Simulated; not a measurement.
## MgF2 with Te replacing F — gradients around a point defect

Defect: Te replacing F, cell charge -1, 36 atoms; a supercell of MgF2 (rutile type, P4_2/mnm) built from a computed structure from the Materials Project (it need not be an observed phase), with the ions relaxed around the defect (PBE).

Space group Pmm2 (No. 25); a = 6.5269, b = 9.1434, c = 6.5269 Å.

```
site  Wyckoff  site symmetry       x       y       z
 Mg1       2g            m..  0.0000  0.1937  0.4599
 Mg2       1b            mm2  0.0000  0.5000  0.4995
 Mg4       2h            m..  0.5000  0.1681  0.0122
 Mg5       1d            mm2  0.5000  0.5000  0.9786
 Mg7       1a            mm2  0.0000  0.0000  0.0709
 Mg8       2g            m..  0.0000  0.3317  0.9838
Mg10       1c            mm2  0.5000  0.0000  0.5074
Mg11       2h            m..  0.5000  0.3372  0.4893
  Te       1a            mm2  0.0000  0.0000  0.7230
 F14       2g            m..  0.0000  0.3420  0.6863
 F16       1c            mm2  0.5000  0.0000  0.2023
 F17       2h            m..  0.5000  0.3499  0.1892
 F19       4i              1  0.6917  0.1792  0.4673
 F20       2f            .m.  0.6967  0.5000  0.5066
 F22       4i              1  0.2034  0.1816  0.0610
 F23       2f            .m.  0.1983  0.5000  0.9724
 F25       1a            mm2  0.0000  0.0000  0.3321
 F26       2g            m..  0.0000  0.3584  0.2854
 F28       1c            mm2  0.5000  0.0000  0.8116
 F29       2h            m..  0.5000  0.3245  0.7956
```

One atom of each set is listed; the run and its k-mesh use a cell of 36 atoms with edges of 6.53, 6.53, 9.14 Å.

Level of theory: DFT, PBE, plane waves and PAW, scalar-relativistic, 420 eV cutoff, Γ-centred 3×3×2 k-points, Fermi–Dirac smearing 0.01 eV, cell charge -1.

C_Q = eQV_zz/h, which is 24.18 MHz for Q = 1 b and V_zz = 10²¹ V/m²; η = (V_xx − V_yy)/V_zz.

Moments used: Q(25Mg) = 199.4 mb. A dash for C_Q marks nuclei without such a moment.

The last gradient column comes from a run on the pure host: its own cell of 6 atoms at the same lattice, PBE, 7×7×11 k-points, ions relaxed with PBE. Small differences can come from the two k-meshes. Its pressure is 5 GPa.

Q: List the sites by distance from the defect with their parameters.

A: The run is not spin-polarised.

| site | atoms alike | distance (Å) | V_zz (10²¹ V/m²) | η | C_Q (MHz) | V_zz (η) in the pure host |
| --- | --- | --- | --- | --- | --- | --- |
| Te | 1 | 0.00 | -12.42 | 0.19 | – | F -4.87 (0.34) |
| Mg7 | 1 | 2.27 | -6.56 | 0.11 | -31.6 | 0.75 (0.19) |
| Mg1 | 2 | 2.47 | -2.09 | 0.28 | -10.1 | 0.75 (0.19) |
| F25 | 1 | 2.55 | 5.78 | 0.03 | – | -4.87 (0.34) |
| F22 | 4 | 3.06 | -5.74 | 0.37 | – | -4.87 (0.34) |
| F19 | 4 | 3.09 | -5.37 | 0.52 | – | -4.87 (0.34) |
| F17 | 2 | 5.49 | -5.04 | 0.54 | – | -4.87 (0.34) |
| Mg5 | 1 | 5.86 | 0.55 | 0.54 | 2.65 | 0.75 (0.19) |

The nearest sites are listed, then the nearest (where missing) and the farthest of each element: 8 of 20 sites, with |V_zz| up to 6.70 on the others.

Against the pure host, among the host's own atoms, the gradient tensor moves most on Mg7 at 2.27 Å, by 6.26 along its most changed direction (V_zz from 0.75 to -6.56, now along another axis); on Mg5, the farthest listed (5.86 Å), it moves by 0.20. On Mg7, Mg1 and F25 the largest value lies along another axis than in the host, so the two V_zz can't be compared directly.

The impurity has 3 Mg at 2.27–2.47 Å.

The defect repeats with the cell of 36 atoms, so it feels its images. F17 and Mg5 lie about as near to a second image as to the first, so V_zz and η there (zeros too) aren't those beside a lone defect. The relaxation keeps the site symmetry mm2 of the start, so the impurity can move only along its axis; a start off the site could end lower. A uniform background compensates the cell's charge. Without spin–orbit coupling the gradients at and beside Te can be off by some per cent, at some sites by more. The cell keeps the host's lattice, and with the defect in it the PBE pressure is 14 GPa (in a charged cell this depends on the convention for the mean potential).

The relaxation (7 steps) took 7.8 min of wall time (7.8 min of CPU time) and 1.1 GiB at its peak, on 1 thread of Arm Neoverse V1 (aarch64; 8 cores open to the job, memory cap 3.0 GiB, no GPU), a shared host with a load of 0.8 a core.
